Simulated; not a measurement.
**What moves the field gradients of La2CN3Cl?**

Cell of run 1: a measured structure from the Crystallography Open Database (COD), taken as it stands.

Space group Cmmm (No. 65); a = 9.6345, b = 13.3914, c = 3.9568 Å.

| site | Wyckoff | site symmetry | x | y | z |
| --- | --- | --- | --- | --- | --- |
| La1 | 4i | m2m | 0.5000 | 0.8613 | 0.0000 |
| La3 | 4h | 2mm | 0.2111 | 0.0000 | 0.5000 |
| C | 4f | ..2/m | 0.2500 | 0.2500 | 0.5000 |
| N7 | 4g | 2mm | 0.3434 | 0.0000 | 0.0000 |
| N9 | 8q | ..m | 0.6713 | 0.8226 | 0.5000 |
| Cl | 4i | m2m | 0.5000 | 0.6222 | 0.0000 |

One atom of each set is listed; the run and its k-mesh use a cell of 14 atoms with edges of 8.25, 8.25, 3.96 Å.

Relaxed positions (PBE, cell held):

La1 (0.5000, 0.8617, 0.0000)
La3 (0.2122, 0.0000, 0.5000)
C (0.2500, 0.2500, 0.5000)
N7 (0.3440, 0.0000, 0.0000)
N9 (0.6719, 0.8229, 0.5000)
Cl (0.5000, 0.6222, 0.0000)

All runs are DFT with the program (plane waves and PAW, scalar-relativistic unless spin–orbit coupling is named, Γ-centred meshes, Fermi–Dirac smearing where given) in this cell.

Run 1: PBE, atoms as given; 420 eV, 4×4×7 k-points, smearing 0.02 eV.
Run 2: PBE, atoms relaxed; 420 eV, 4×4×7 k-points, smearing 0.02 eV.
Run 3: r2SCAN, at the relaxed atoms; 500 eV, 4×4×7 k-points, smearing 0.02 eV.
Run 4: PBE, gradients read without the response of the cores, at the relaxed atoms; 420 eV, 4×4×7 k-points, smearing 0.02 eV.

```tsv
run	La1 V_zz (η)	La3 V_zz (η)	C V_zz (η)	N9 V_zz (η)	Cl V_zz (η)
1	-8.62 (0.47)	-16.04 (0.27)	-3.48 (0.05)	1.43 (0.36)	1.47 (0.06)
2	-8.73 (0.56)	-15.81 (0.33)	-3.48 (0.06)	1.44 (0.33)	1.42 (0.02)
3	-8.96 (0.50)	-15.52 (0.38)	-3.96 (0.05)	1.64 (0.30)	1.60 (0.24)
4	?	?	?	?	?
```

V_zz in 10²¹ V/m²; 5 of the 6 sets of like atoms are followed.

(1) Estimate the row of run 4.

Answers

(1) La1: -8.30 (0.48); La3: -14.98 (0.33); C: -3.35 (0.06); N9: 1.63 (0.30); Cl: 1.42 (0.00). It lies nearest to run 3, from whose tensors on these sites it differs by 0.74 at most (largest principal value of the difference, on La3). Taken one at a time, the response of the cores moves the tensors on these sites by up to 0.83 (largest principal value of the change, on La3), the functional (r2SCAN with its higher cutoff) by 0.51 (La3), the positions of the atoms (as given or relaxed) by 0.51 (La3).

Without spin–orbit coupling (the program notes it for La) the gradients can shift by some per cent, and by up to a factor of two, as the program warns. In run 3 the atoms aren't at the calculated equilibrium (largest force 0.66 eV/Å).

Timing: 4 timed runs behind this (inputs of 14 atoms) took 52 s to 2.3 min of wall time each, on one thread of Arm Neoverse V1. Launch command: `dft run input.yaml --threads 1 --pin off --max-ram 2560MiB --backend cpu --events-out ev --progress --plain --runs-dir out`. The hosts were shared with other jobs. The program was a development build.
